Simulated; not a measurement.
# TiS2 (CdI2 type): how the settings move a single-point run

Aim: see which settings change the result for TiS2 (CdI2 type), by how much, and at what cost.

Program: an electronic-structure code. Level of theory: reference: DFT r2SCAN, scalar-relativistic, plane waves, PAW. These are calculated values, not measurements.

1 further run of the same task is left out (it didn't finish). Runs told in other sessions of the task aren't counted.

**Experimental background.**

Spectroscopic ellipsometry on a bulk crystal at room temperature gives peaks in the in-plane ε₂ near 1.1, 1.5, 1.9 and 3.2 eV, attributed to optical transitions; the upper two may each contain two peaks [1]. They are to be compared with maxima in a calculated ε₂, not with a band gap. Electron–hole attraction shifts spectral weight below its position in an independent-particle calculation.

Powder X-ray diffraction on pristine commercial material gives a stacking period of about 5.69 Å from the 001 reflection [3]. With one layer per cell, this spacing equals c. Thermal expansion makes c at room temperature longer than the static value, by roughly a few hundredths of an ångström. TiS₂ is also known to take up excess titanium between its layers, which alters the spacing.

X-ray photoelectron spectroscopy on powder sintered at 660 °C and washed with carbon disulfide gives Ti 2p binding energies of 458.8 eV (2p3/2) and 464.6 eV (2p1/2), which the authors assign to Ti⁴⁺ [2]. The first is unusually high for the disulfide, where this line usually lies roughly 2 to 3 eV lower, and is close to the TiO₂ value. Surface oxidation is a likely cause, so both energies are doubtful as references for bulk TiS₂.

Sources

[1] "Near-infrared optical properties and proposed phase-change usefulness of transition metal disulfides" (2019, arXiv:1905.09740)
[2] "TiS2 as an Advanced Conversion Electrode for Sodium‐Ion Batteries with Ultra‐High Capacity and Long‐Cycle Life" (2018, doi:10.1002/advs.201801021)
[3] "Long-Term Stability of TiS2–Alkylamine Hybrid Materials" (2022, doi:10.3390/ma15238297)

The runs below aren't set against these values.

### Step 1. The starting structure

Symmetry: P-3m1, No. 164, trigonal system. Conventional cell: a = 3.425 Å, b = 3.425 Å, c = 5.966 Å, α = 90.00°, β = 90.00°, γ = 120.00°. Ti (site symmetry -3m) is surrounded by 6 S at 2.42 Å. S (site symmetry 3m) is surrounded by 3 Ti at 2.42 Å.

Structure file:

```xyz
3
Lattice="3.4249 0.0000 0.0000 -1.7125 2.9661 0.0000 0.0000 0.0000 5.9663" Properties=species:S:1:pos:R:3 pbc="T T T"
Ti    0.0000    0.0000    0.0000
S     0.0000    1.9774    1.4017
S     1.7125    0.9887    4.5646
```

### Step 2. The reference run

Contents of input.yaml:

```yaml
crystal:
  lattice:
    - [3.4249410175, 0.0, 0.0]
    - [-1.7124705087, 2.9660859276, 0.0]
    - [0.0, 0.0, 5.9663178022]
  atoms:
    - { symbol: Ti, position: [0.0, 0.0, 0.0] }
    - { symbol: S, position: [0.3333333333, 0.6666666667, 0.2349302421] }
    - { symbol: S, position: [0.6666666667, 0.3333333333, 0.7650697579] }
basis:
  ecutwfc: 500
  ecutrho_ratio: 4
kpoints:
  mp_grid: { grid: [12, 12, 6] }
  band_path:
    path:
      - [[0.0, 0.0, 0.0], [0.5, 0.0, 0.0], [0.33333333, 0.33333333, 0.0], [0.0, 0.0, 0.0], [0.0, 0.0, 0.5], [0.5, 0.0, 0.5], [0.33333333, 0.33333333, 0.5], [0.0, 0.0, 0.5]]
      - [[0.5, 0.0, 0.5], [0.5, 0.0, 0.0]]
      - [[0.33333333, 0.33333333, 0.5], [0.33333333, 0.33333333, 0.0]]
    npoints: 14
hamiltonian:
  xc: r2scan
scf:
  occupations: { method: gaussian, width: 0.05 }
  n_extra_bands: 12
output:
  forces: true
  stress: true
  eigenvalues: true
  populations: true
  dos: { projected: true, de: 0.02, nscf_kmesh: { grid: [18, 18, 9] } }
  bader: true
  write_density: true
  write_potential: true
  elf: true
  volumetric_format: npy
```

Run with:

```sh
$ dft run input.yaml --threads 4 --pin off --max-ram 7168MiB --backend cpu --events-out ev --progress --plain --runs-dir out
```

The main lines of its log:

```text
[...]
Basis set: ecut = 500 eV, 1581 PW (Γ), exchange–correlation on 100×100×180 points (64 copies of the dense FFT grid, shifted against one another)
[...]
k-points: 100 of 864
[...]
SCF iter   1: F=—  HF=-4320.525060 eV  |F-HF|=—  |Δ(HF+E_count)|=         —  Δρ=2.09e-2  dr2=4.75e-1  dr2_τ=4.41e-2  ethr=1.77e-3  ⟨swp⟩=5.3  Hψ=12576  notcnv=0  defer=196
preconditioner: auto → none  [insulator: Δε(μ)=0.486 eV  Ē_g=12.441 eV  σ=0.050 eV  W_gap=1.00  n_scr=10 (ndim 8)  ℏωp=19.1 eV  f_vac=0.022  D(μ)=0.00/eV (n_scr^D=0)  ε∞_Penn≈3.4]
SCF iter   2: F=—  HF=-4320.906281 eV  |F-HF|=—  |Δ(HF+E_count)|=   3.81e-1  Δρ=5.55e-2  dr2=3.83e0  dr2_τ=1.33e-1  ethr=1.77e-3  ⟨swp⟩=2.3  Hψ=4724  notcnv=0  defer=700  recentre
[...]
SCF iter   7: F=—  HF=-4320.511366 eV  |F-HF|=—  |Δ(HF+E_count)|=   3.63e-6  Δρ=3.59e-5  dr2=1.31e-6  dr2_τ=4.45e-8  ethr=6.53e-8  ⟨swp⟩=2.5  Hψ=2874  notcnv=0  defer=700
SCF iter   8: F=-4320.511366 eV  HF=-4320.511366 eV  |F-HF|=2.08e-9  |Δ(HF+E_count)|=   1.14e-7  Δρ=3.99e-6  dr2=8.05e-9  dr2_τ=2.24e-9  ethr=4.17e-10  ⟨swp⟩=12.7  Hψ=16469  notcnv=0
[...]
SCF converged after 8 iterations
Free energy (F): -4320.511366 eV
[...]
E sigma→0 (E₀):  -4320.511365 eV
[...]
Fermi energy:    6.988726 eV
[...]
  P = ⅓ Tr σ = 0.0073 GPa (0.073 kbar)
[...]
```

Run time: 21 s. Hardware: 4 threads of Arm Neoverse V1, shared host; peak memory 0.64 GiB.

### Step 3. Changed: xc pbesol, hubbard.sites [{species: Ti, l: d, u_eff: 4.0}], hubbard.double_counting fll, eigensolver.kind davidson

Contents of input.yaml:

```yaml
crystal:
  lattice:
    - [3.424941017489, -2.886750767612e-11, 0.0]
    - [-1.71247050872, 2.966085927624, 0.0]
    - [0.0, 0.0, 5.9663178022]
  atoms:
    - { symbol: Ti, position: [0.0, 0.0, 0.0] }
    - { symbol: S, position: [0.3333333333333, 0.6666666666667, 0.2349302421] }
    - { symbol: S, position: [0.6666666666667, 0.3333333333333, 0.7650697579] }
basis:
  ecutwfc: 500
  ecutrho_ratio: 4
kpoints:
  mp_grid: { grid: [12, 12, 6] }
hamiltonian:
  xc: pbesol
  hubbard: { sites: [{ species: Ti, l: d, u_eff: 4.0 }], double_counting: fll }
scf:
  occupations: { method: gaussian, width: 0.05 }
  eigensolver: { kind: davidson }
output:
  forces: true
  stress: true
  write_density: true
  write_potential: true
  elf: true
  volumetric_format: npy
```

Run with:

```sh
$ dft run input.yaml --threads 4 --pin off --max-ram 7168MiB --backend cpu --events-out ev --progress --plain --runs-dir out
```

Log, cut to the lines that bear on the results:

```text
Warning: RAYON_NUM_THREADS=4 ignored (pool sized by the plan → 4); use --threads N
Ti: projections on atomic orbitals take those of the free atom [Ne] 3s2 3p6 3d2 4s2, of charge +0.00 (hamiltonian.pseudopotentials.projection_atoms); the dataset's partial waves leave at most 4.1e-7 of an orbital's norm unspanned inside its sphere
S: projections on atomic orbitals take those of the free atom [Ne] 3s2 3p4, of charge +0.00 (hamiltonian.pseudopotentials.projection_atoms); the dataset's partial waves leave at most 1.6e-7 of an orbital's norm unspanned inside its sphere
[...]
Pseudopotentials: kind: paw
Pseudopotential: Ti, paw, valence charge 12, recommended cutoff 420 eV (normal), Ti.paw
Pseudopotential: S, paw, valence charge 6, recommended cutoff 420 eV (normal), S.paw
Functional definition: PBEsol
[...]
davidson cushion auto → off  (block headroom 4 ≥ Hubbard manifold empty extent 4; pin scf.eigensolver.cushion to override)
Crystal: 3 atoms, lattice volume = 60.610 Å³
Basis set: ecut = 500 eV, 1581 PW (Γ), exchange–correlation on 50×50×90 points (8 copies of the dense FFT grid, shifted against one another)
Bands: 16, of which v1, the nominal top of the filled ones, is band 12 counted from 1 (11 counted from 0)
Symmetry: 12 space group operations
Space group: P-3m1 (ITA 164), of the structure as read, at distance tolerance 3.9e-5 Å
k-points: 100 of 864
[...]
SCF iter   1: F=—  HF=-4244.553506 eV  |F-HF|=—  |Δ(HF+E_count)|=         —  Δρ=4.41e-2  dr2=2.85e0  ethr=1.18e-2  ⟨swp⟩=3.4  Hψ=7740  notcnv=0
[...]
SCF iter  11: F=-4244.102201 eV  HF=-4244.102201 eV  |F-HF|=8.67e-8  |Δ(HF+E_count)|=   1.18e-8  Δρ=8.44e-6  dr2=9.59e-8  ethr=7.57e-10  ⟨swp⟩=2.2  Hψ=2825  notcnv=0
[...]
SCF converged after 11 iterations
Free energy (F): -4244.102201 eV
[...]
E sigma→0 (E₀):  -4244.102201 eV
Fermi energy:    7.419165 eV
[...]
--- Forces (eV/Å), atoms counted from 1 ---
  atom   1  Ti    -0.00000000     0.00000000     0.00000000
  atom   2  S      0.00000000    -0.00000000     0.11280722
  atom   3  S      0.00000000     0.00000000    -0.11280722
[...]
--- Stress (GPa, compression-positive) ---
        1.137307       0.000000      -0.000000
        0.000000       1.137307       0.000000
       -0.000000      -0.000000       0.455640
  P = ⅓ Tr σ = 0.9101 GPa (9.101 kbar)
--- Band table (eV; the first three rows and the last of 100) ---
  k-point 0: bands = ["-51.2231", "-27.5222", "-27.4787", "-27.4787", "-6.5784", "-4.9767", "2.1511", "4.2010", "4.2010", "6.8044", "7.1482", "7.1482", "8.0921", "8.0921", "8.6194", "10.5669"]
[...]
Occupation matrices written to <dir>
```

Wall time 4.1 s (4 threads of Arm Neoverse V1, shared host); peak memory 0.49 GiB.

After a change of functional the difference of the totals has no physical meaning; the pressure goes from 0.0 to 0.9 GPa, the gap on the mesh goes from 0.22 to 0.54 eV and the largest force goes from 0.00 to 0.11 eV/Å. The Hubbard U and double counting of the Hubbard term changed too.

### Step 4. Changed: ecutwfc 250 eV

Contents of input.yaml:

```yaml
crystal:
  lattice:
    - [3.424941017489, -2.886750767612e-11, 0.0]
    - [-1.71247050872, 2.966085927624, 0.0]
    - [0.0, 0.0, 5.9663178022]
  atoms:
    - { symbol: Ti, position: [0.0, 0.0, 0.0] }
    - { symbol: S, position: [0.3333333333333, 0.6666666666667, 0.2349302421] }
    - { symbol: S, position: [0.6666666666667, 0.3333333333333, 0.7650697579] }
basis:
  ecutwfc: "250 eV"
  ecutrho_ratio: 4
kpoints:
  mp_grid: { grid: [12, 12, 6] }
hamiltonian:
  xc: r2scan
scf:
  occupations: { method: gaussian, width: 0.05 }
output:
  forces: true
  stress: true
  write_density: true
  write_potential: true
  elf: true
  volumetric_format: npy
```

Run with:

```sh
$ dft run input.yaml --threads 4 --pin off --max-ram 7168MiB --backend cpu --events-out ev --progress --plain --runs-dir out
```

Log, cut to the lines that bear on the results:

```text
Warning: basis.ecutwfc = 250 eV is below the records' recommended 500 eV, and the density's cutoff is lower with it unless basis.ecutrho_ratio is high enough to keep the records' density cutoff: compare with a run at a higher cutoff
Warning: basis.ecutrho_ratio = 4 (ecutrho = 1000 eV) is below the records' recommended 2000 eV
Warning: RAYON_NUM_THREADS=4 ignored (pool sized by the plan → 4); use --threads N
[...]
[... 1 set-up line as earlier in the session ...]
Pseudopotential: Ti, paw, valence charge 12, recommended cutoff 500 eV (meta_gga), Ti.paw
Pseudopotential: S, paw, valence charge 6, recommended cutoff 500 eV (meta_gga), S.paw
Functional definition: r2SCAN
[...]
Crystal: 3 atoms, lattice volume = 60.610 Å³
Basis set: ecut = 250 eV, 549 PW (Γ), exchange–correlation on 72×72×128 points (64 copies of the dense FFT grid, shifted against one another)
Bands: 16, of which v1, the nominal top of the filled ones, is band 12 counted from 1 (11 counted from 0)
[... 2 set-up lines as earlier in the session ...]
k-points: 100 of 864
[...]
SCF iter   1: F=—  HF=-4319.511723 eV  |F-HF|=—  |Δ(HF+E_count)|=         —  Δρ=3.27e-2  dr2=8.99e-1  dr2_τ=7.07e-2  ethr=1.77e-3  ⟨swp⟩=5.5  Hψ=8465  notcnv=0
[...]
SCF iter  10: F=-4319.400150 eV  HF=-4319.400150 eV  |F-HF|=2.82e-11  |Δ(HF+E_count)|=   1.69e-8  Δρ=2.20e-7  dr2=4.44e-11  dr2_τ=3.10e-12  ethr=4.17e-10  ⟨swp⟩=7.5  Hψ=9006  notcnv=0
[...]
SCF converged after 10 iterations
Free energy (F): -4319.400150 eV
[...]
E sigma→0 (E₀):  -4319.400150 eV
Entropy (-TS):   -0.000001 eV (-0.000 meV/atom)
Fermi energy:    6.981334 eV
[...]
--- Forces (eV/Å), atoms counted from 1 ---
  atom   1  Ti    -0.00000000     0.00000000     0.00000000
  atom   2  S     -0.00000000    -0.00000000     0.05680072
  atom   3  S      0.00000000     0.00000000    -0.05680072
[...]
--- Stress (GPa, compression-positive) ---
        1.168997       0.000000      -0.000000
        0.000000       1.168997       0.000000
       -0.000000       0.000000       0.450832
  P = ⅓ Tr σ = 0.9296 GPa (9.296 kbar)
--- Band table (eV; the first three rows and the last of 100) ---
  k-point 0: bands = ["-53.6403", "-28.6900", "-28.6655", "-28.6655", "-7.3768", "-5.7731", "1.6526", "3.8607", "3.8607", "6.5117", "6.8733", "6.8733", "7.4986", "7.4986", "8.0638", "10.6474"]
[...]
```

It took 2.3 s on 4 threads of Arm Neoverse V1, shared host; peak memory 0.39 GiB.

Changing the cutoff moves the energy by +370.4 meV/atom, and the pressure goes from 0.0 to 0.9 GPa and the largest force goes from 0.00 to 0.06 eV/Å. The lower cutoff gives the higher energy: the smaller basis describes the state less well. The log warns that the cutoff is under what these potentials recommend, so the shift is basis error. These settings are too coarse to quote as the system's properties.

### Step 5. Changed: mp_grid.grid [15, 15, 8], xc lda

Contents of input.yaml:

```yaml
crystal:
  lattice:
    - [3.424941017489, -2.886750767612e-11, 0.0]
    - [-1.71247050872, 2.966085927624, 0.0]
    - [0.0, 0.0, 5.9663178022]
  atoms:
    - { symbol: Ti, position: [0.0, 0.0, 0.0] }
    - { symbol: S, position: [0.3333333333333, 0.6666666666667, 0.2349302421] }
    - { symbol: S, position: [0.6666666666667, 0.3333333333333, 0.7650697579] }
basis:
  ecutwfc: 500
  ecutrho_ratio: 4
kpoints:
  mp_grid: { grid: [15, 15, 8] }
hamiltonian:
  xc: lda
scf:
  occupations: { method: gaussian, width: 0.05 }
output:
  forces: true
  stress: true
```

Run with:

```sh
$ dft run input.yaml --threads 4 --pin off --max-ram 7168MiB --backend cpu --events-out ev --progress --plain --runs-dir out
```

Log, cut to the lines that bear on the results:

```text
Warning: RAYON_NUM_THREADS=4 ignored (pool sized by the plan → 4); use --threads N
[...]
[... 3 set-up lines as earlier in the session ...]
Functional definition: SPW92
[...]
Crystal: 3 atoms, lattice volume = 60.610 Å³
Basis set: ecut = 500 eV, 1581 PW (Γ)
Bands: 16, of which v1, the nominal top of the filled ones, is band 12 counted from 1 (11 counted from 0)
[... 2 set-up lines as earlier in the session ...]
k-points: 192 of 1800
[...]
SCF iter   1: F=—  HF=-4193.375138 eV  |F-HF|=—  |Δ(HF+E_count)|=         —  Δρ=6.49e-3  dr2=3.74e-2  ethr=1.77e-3  ⟨swp⟩=5.1  Hψ=16820  notcnv=0
[...]
SCF iter   8: F=-4193.369465 eV  HF=-4193.369465 eV  |F-HF|=3.98e-9  |Δ(HF+E_count)|=   3.64e-8  Δρ=2.98e-6  dr2=8.19e-9  ethr=4.17e-10  ⟨swp⟩=4.1  Hψ=9816  notcnv=0
[...]
SCF converged after 8 iterations
Free energy (F): -4193.369465 eV
[...]
E sigma→0 (E₀):  -4193.369228 eV
Entropy (-TS):   -0.000475 eV (-0.158 meV/atom)
Fermi energy:    6.804913 eV
[...]
--- Forces (eV/Å), atoms counted from 1 ---
  atom   1  Ti    -0.00000000    -0.00000000     0.00000000
  atom   2  S     -0.00000000    -0.00000000    -0.25023098
  atom   3  S      0.00000000     0.00000000     0.25023098
[...]
--- Stress (GPa, compression-positive) ---
       -6.230718      -0.000000      -0.000000
       -0.000000      -6.230718      -0.000000
       -0.000000      -0.000000      -3.987723
  P = ⅓ Tr σ = -5.4831 GPa (-54.831 kbar)
```

Wall time 3.6 s (4 threads of Arm Neoverse V1, shared host); peak memory 0.49 GiB.

After a change of functional the difference of the totals has no physical meaning; the pressure goes from 0.0 to -5.5 GPa, the gap on the mesh closes (it was 0.22 eV) and the largest force goes from 0.00 to 0.25 eV/Å. The k-point mesh changed too.

### Step 6. Variant: ecutwfc 400 eV, mp_grid.grid [4, 4, 2], lower_state_search light

Contents of input.yaml:

```yaml
crystal:
  lattice:
    - [3.424941017489, -2.886750767612e-11, 0.0]
    - [-1.71247050872, 2.966085927624, 0.0]
    - [0.0, 0.0, 5.9663178022]
  atoms:
    - { symbol: Ti, position: [0.0, 0.0, 0.0] }
    - { symbol: S, position: [0.3333333333333, 0.6666666666667, 0.2349302421] }
    - { symbol: S, position: [0.6666666666667, 0.3333333333333, 0.7650697579] }
basis:
  ecutwfc: "400 eV"
  ecutrho_ratio: 4
kpoints:
  mp_grid: { grid: [4, 4, 2] }
hamiltonian:
  xc: r2scan
scf:
  occupations: { method: gaussian, width: 0.05 }
  lower_state_search: light
output:
  forces: true
  stress: true
```

Run with:

```sh
$ dft run input.yaml --threads 4 --pin off --max-ram 7168MiB --backend cpu --events-out ev --progress --plain --runs-dir out
```

Log, cut to the lines that bear on the results:

```text
Warning: basis.ecutwfc = 400 eV is below the records' recommended 500 eV, and the density's cutoff is lower with it unless basis.ecutrho_ratio is high enough to keep the records' density cutoff: compare with a run at a higher cutoff
Warning: basis.ecutrho_ratio = 4 (ecutrho = 1600 eV) is below the records' recommended 2000 eV
Warning: RAYON_NUM_THREADS=4 ignored (pool sized by the plan → 4); use --threads N
[...]
[... 4 set-up lines as earlier in the session ...]
[...]
Crystal: 3 atoms, lattice volume = 60.610 Å³
Basis set: ecut = 400 eV, 1135 PW (Γ), exchange–correlation on 96×96×160 points (64 copies of the dense FFT grid, shifted against one another)
Bands: 16, of which v1, the nominal top of the filled ones, is band 12 counted from 1 (11 counted from 0)
[... 2 set-up lines as earlier in the session ...]
k-points: 8 of 32
[...]
SCF iter   1: F=—  HF=-4320.418105 eV  |F-HF|=—  |Δ(HF+E_count)|=         —  Δρ=2.39e-2  dr2=6.25e-1  dr2_τ=5.10e-2  ethr=1.77e-3  ⟨swp⟩=5.0  Hψ=699  notcnv=0
[...]
SCF iter   8: F=-4320.380813 eV  HF=-4320.380814 eV  |F-HF|=7.15e-8  |Δ(HF+E_count)|=   2.03e-7  Δρ=9.32e-6  dr2=8.40e-8  dr2_τ=3.43e-9  ethr=4.17e-10  ⟨swp⟩=4.0  Hψ=481  notcnv=0
[...]
SCF converged after 8 iterations
Free energy (F): -4320.380813 eV
[...]
E sigma→0 (E₀):  -4320.380529 eV
Entropy (-TS):   -0.000569 eV (-0.190 meV/atom)
Fermi energy:    6.978117 eV
[...]
--- Forces (eV/Å), atoms counted from 1 ---
  atom   1  Ti     0.00000000    -0.00000000     0.00000000
  atom   2  S     -0.00000000    -0.00000000    -0.04527588
  atom   3  S      0.00000000     0.00000000     0.04527588
[...]
--- Stress (GPa, compression-positive) ---
        1.292133       0.000000      -0.000000
        0.000000       1.292133       0.000000
       -0.000000       0.000000      -0.302775
  P = ⅓ Tr σ = 0.7605 GPa (7.605 kbar)
```

Run time: 0.76 s. Hardware: 4 threads of Arm Neoverse V1, shared host; peak memory 0.39 GiB.

Changing the cutoff, k-point mesh and search for lower states moves the energy by +43.5 meV/atom, and the pressure goes from 0.0 to 0.8 GPa, the gap on the mesh goes from 0.22 to 0.14 eV and the largest force goes from 0.00 to 0.05 eV/Å. A gap read on a mesh depends on which points the mesh holds, and a coarse mesh shifts the density too. The log warns that the cutoff is under what these potentials recommend, so the shift holds truncation error.

### Step 7. Comparison

| run | ending | energy change | pressure (GPa) | gap (eV) | force (eV/Å) | cycles | time |
| --- | --- | --- | --- | --- | --- | --- | --- |
| reference | converged | 0 | 0.0 | 0.22 | 0.00 | 8 | 21 s |
| 1: xc pbesol, hubbard.sites [{species: Ti, l: d, u_eff: 4.0}], hubbard.double_counting fll, eigensolver.kind davidson | converged | not comparable | 0.9 | 0.54 | 0.11 | 11 | 4.1 s |
| 2: ecutwfc 250 eV | converged | +370.4 meV/atom | 0.9 | 0.22 | 0.06 | 10 | 2.3 s |
| 3: mp_grid.grid [15, 15, 8], xc lda | converged | not comparable | -5.5 | 0.00 | 0.25 | 8 | 3.6 s |
| 4: ecutwfc 400 eV, mp_grid.grid [4, 4, 2], lower_state_search light | converged | +43.5 meV/atom | 0.8 | 0.14 | 0.05 | 8 | 0.76 s |

Times don't compare one to one where runs were asked for different outputs or read a saved state (see the inputs); cycles may leave out searches for a lower state.

Residual by cycle in the longest SCF loop of each run; runs are numbered as in the table. The quantity is the density residual dr2, in eV.

| cycle | reference | run 1 | run 2 | run 3 | run 4 |
| --- | --- | --- | --- | --- | --- |
| 1 | 0.475 | 2.85 | 0.899 | 0.0374 | 0.625 |
| 2 | 3.83 | 2.9 | 8.41 | 0.00809 | 6.65 |
| 3 | 0.0727 | 1.47 | 0.25 | 0.00401 | 0.148 |
| 4 | 0.00175 | 0.186 | 0.0135 | 1.5e-4 | 3.2e-4 |
| 5 | 2.7e-4 | 0.00415 | 0.00287 | 1.2e-5 | 3.5e-5 |
| 6 | 1.6e-5 | 0.00136 | 5.1e-5 | 5.9e-6 | 2.2e-6 |
| 7 | 1.3e-6 | 1.1e-4 | 1.7e-5 | 3.9e-7 | 2.0e-6 |
| 8 | 8.0e-9 | 8.5e-6 | 4.1e-7 | 8.2e-9 | 8.4e-8 |
| 9 | - | 7.3e-7 | 1.4e-7 | - | - |
| 10 | - | 1.8e-7 | 4.4e-11 | - | - |
| 11 | - | 9.6e-8 | - | - | - |

Of the converged runs whose energies compare with the reference's, «ecutwfc 250 eV» moves the energy most (+370.4 meV/atom) and «ecutwfc 400 eV, mp_grid.grid [4, 4, 2], lower_state_search light» least (+43.5 meV/atom). Runs 2 and 4 ran under the cutoff that the potentials recommend, as the log warns, so basis error is mixed into their values. A changed U is a change of model: its shifts are not errors of convergence.
